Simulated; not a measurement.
# Calculated ¹⁷O NMR of the central transition for Be2BH3O5

Cell: a computed structure from the Materials Project (it need not be an observed phase), taken as it stands.

Space group Cc (No. 9); a = 7.7457, b = 4.4278, c = 10.8068 Å, β = 92.03°.

| site | Wyckoff | site symmetry | x | y | z |
| --- | --- | --- | --- | --- | --- |
| Be1 | 4a | 1 | 0.6701 | 0.0011 | 0.8052 |
| Be3 | 4a | 1 | 0.3302 | 0.9996 | 0.7013 |
| B | 4a | 1 | 0.5001 | 0.5002 | 0.7510 |
| H7 | 4a | 1 | 0.5672 | 0.0006 | 0.9898 |
| H9 | 4a | 1 | 0.2665 | 0.8077 | 0.5079 |
| H10 | 4a | 1 | 0.2660 | 0.1906 | 0.5077 |
| O13 | 4a | 1 | 0.6828 | 0.0042 | 0.9554 |
| O15 | 4a | 1 | 0.1542 | 0.1540 | 0.7512 |
| O16 | 4a | 1 | 0.4995 | 0.1885 | 0.7507 |
| O17 | 4a | 1 | 0.3457 | 0.6543 | 0.7508 |
| O21 | 4a | 1 | 0.3220 | 0.9987 | 0.5467 |

One atom of each set is listed; the run and its k-mesh use a cell of 22 atoms with edges of 4.46, 4.46, 10.81 Å.

Level of theory: DFT, PBE, plane waves and PAW, scalar-relativistic, 420 eV cutoff, Γ-centred 6×6×3 k-points, Fermi–Dirac smearing 0.02 eV.

¹⁷O has I = 5/2 and Q = -25.58 mb (Pyykkö 2018); at 28.2 T its Larmor frequency is ν₀ = 162.8 MHz. Only the quadrupole interaction is simulated: positions count from each site's isotropic chemical shift, and J coupling is left out, as are shift anisotropy and dipolar coupling, which fast spinning averages.

(1) Simulate the second-order pattern (fast magic-angle spinning, Gaussian broadening 0.05 kHz) of site O16 (1 B at 1.38 Å, 2 Be at 1.63–1.65 Å).

Answers

(1) The calculation gives C_Q = -3.64 MHz and η = 0.80, so ν_Q = 0.546 MHz and the centre of gravity lies at -3.65 ppm (-0.594 kHz).

offset (kHz), height and a bar:
```
   -1.427          0 
   -1.378          1 
   -1.330          7 ##
   -1.281          9 ###
   -1.233         15 ####
   -1.184         20 ######
   -1.136         21 ######
   -1.087         22 ######
   -1.039         23 #######
   -0.990         24 #######
   -0.942         26 ########
   -0.893         28 ########
   -0.845         31 #########
   -0.797         35 ###########
   -0.748         64 ###################
   -0.700        100 ##############################
   -0.651         87 ##########################
   -0.603         87 ##########################
   -0.554         87 ##########################
   -0.506         67 ####################
   -0.457         56 #################
   -0.409         49 ###############
   -0.360         45 #############
   -0.312         41 ############
   -0.263         38 ###########
   -0.215         36 ###########
   -0.166         34 ##########
   -0.118         32 ##########
   -0.069         30 #########
   -0.021         21 ######
    0.027          3 #
    0.076          0
```

Hardware: 1 thread of Arm Neoverse V2 (aarch64; 8 cores open to the job, memory cap 2.5 GiB, no GPU), a shared host with a load of 0.8 a core. Wall time 60 s, CPU time 60 s, peak memory 0.56 GiB.
